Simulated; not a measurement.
## Notes on SiF4

```
Si F
1.0
    -2.67252    2.67252    2.67252
     2.67252   -2.67252    2.67252
     2.67252    2.67252   -2.67252
Si F
1 4
Direct
  0.00000 0.00000 0.00000
  0.34400 0.34400 0.34400
  0.65600 0.00000 0.00000
  0.00000 0.00000 0.65600
  0.00000 0.65600 0.00000
```

Single point with r2SCAN, no spin polarisation. Cutoff 500 eV, PAW datasets, 7×7×7 Γ-centred k mesh, fermi-dirac filling (width 0.1 eV).

Charges: Bader charges in e: Si +3.39, F -0.85. In the mean Si gives up most and F takes most.
Band edges: Within 0.7 eV of the edges, the states project mainly on F p (100 %) below the gap and on Si s (55 %) and F p (12 %) above it.
Forces: The largest is on F2 (and as large on other atoms): 1.22 eV/Å, components (-0.70, -0.70, -0.70). It makes 0° with the line to a nearest neighbour, Si1 at 1.59 Å, pointing towards it.
Electronic structure: The gap is 8.53 eV, indirect (the least direct gap found is 9.24 eV). A semilocal functional usually gives too small a gap.
Stress: The pressure is -5.2 GPa (compression positive), so with the atoms held at these fractions the cell would first shrink; the forces are large, so a full relaxation may end otherwise.
Formation energy: -3.37 eV an atom against the elements' usual phases (free molecules for gases, crystals otherwise, with no correction for O₂ or N₂), so it is bound against them; other compounds may still compete. Relaxing would lower it.

Origin: a database entry at a rescaled volume.

Timing: the run behind this (5 atoms in its input) took 53 s of wall time on one thread (processor not recorded). Command: `dft run input.yaml --threads 1 --pin off --max-ram 2560MiB --backend cpu --events-out ev --progress --plain --runs-dir out`. The program was a development build.
